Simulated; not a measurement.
**CdTe: Sb on a Te site**

Method: DFT PBE, scalar-relativistic, plane waves, PAW. Settings: 420 eV cutoff, 2×2×2 k-mesh, shifted by half a step, Gaussian smearing of 0.01 eV, collinear spin in charge 0 alone.

Host crystal, relaxed:

```
Cd Te
1.0
     0.00000    3.30963    3.30963
     3.30963    0.00000    3.30963
     3.30963    3.30963    0.00000
Cd Te
1 1
Direct
  0.00000 0.00000 0.00000
  0.25000 0.25000 0.25000
```

Supercell of 32 atoms, rows in host cell vectors: 3 -1 -1; -1 3 -1; -1 -1 3. Atoms relax at the host's cell, keeping the symmetry that the supercell leaves at the site. The cell is small, so energies carry finite-size errors of tenths of an eV. The host's Kohn–Sham gap is 0.58 eV. Atoms are taken from and returned to the elements' standard states. Charged cells are corrected for image charges with the computed static dielectric tensor (mean 12.6) and aligned with the host's potential at far atoms (alignment terms reach 0.12 eV; the program doubts the alignment in some charges, where it is up to 0.12 eV). No band-filling term is added, and the Fermi level counts from the host's valence band top.

Spin-orbit coupling is left out, which matters for the bands and energies of heavy elements.

Defect: Sb on a Te site at (0.250, 0.250, 0.250) of the host cell.

Problem. What is the formation energy of the neutral defect?

Solution. 1.74 eV.

Problem. Does the neutral defect carry a moment, and how do its surroundings relax?

Solution. It changes the cell's moment by 1.00 μB. The nearest neighbours before are 4 Cd at 2.87 Å; after relaxation the atoms near the site are 4 Cd at 2.81 Å; the largest move is 0.05 Å.

Problem. Charges +1, 0, -1 were computed. Which is stable where in the gap?

Solution. Among the charges computed the stable one is 0 at the valence band top, changing to -1 at 0.11 eV. In charge +1 the extra carrier would gain by moving to a band edge of the host, so it isn't bound in the gap. In charge +1, 0 the cell has partly filled bands: a level of the defect may be part filled, the carrier may sit in the host's bands, or levels may cross between the k points, so transitions that involve it are doubtful. Levels between neighbouring charges: (+1/0) -0.20 eV, (0/-1) 0.11 eV.

Cost: 7 of the runs behind this (inputs of 2 to 32 atoms) needed 10 s to 3.8 min of wall time each (median 18 s), on 1 to 4 threads of Intel Xeon 6975P-C (Granite Rapids) or Intel Xeon Platinum 8259CL (Skylake/Cascade Lake), where recorded. Of these: PBE single point, 12 s on 4 threads; PBE relaxation (3 runs), 96 s to 3.8 min each on 4 threads. Launch command of the longest: `dft run input.yaml --threads 4 --pin off --max-ram 10240MiB --backend cpu --events-out ev --progress --plain --runs-dir out`. Each time covers all that its run computed. Some machines were shared with other jobs. The program was a development build.
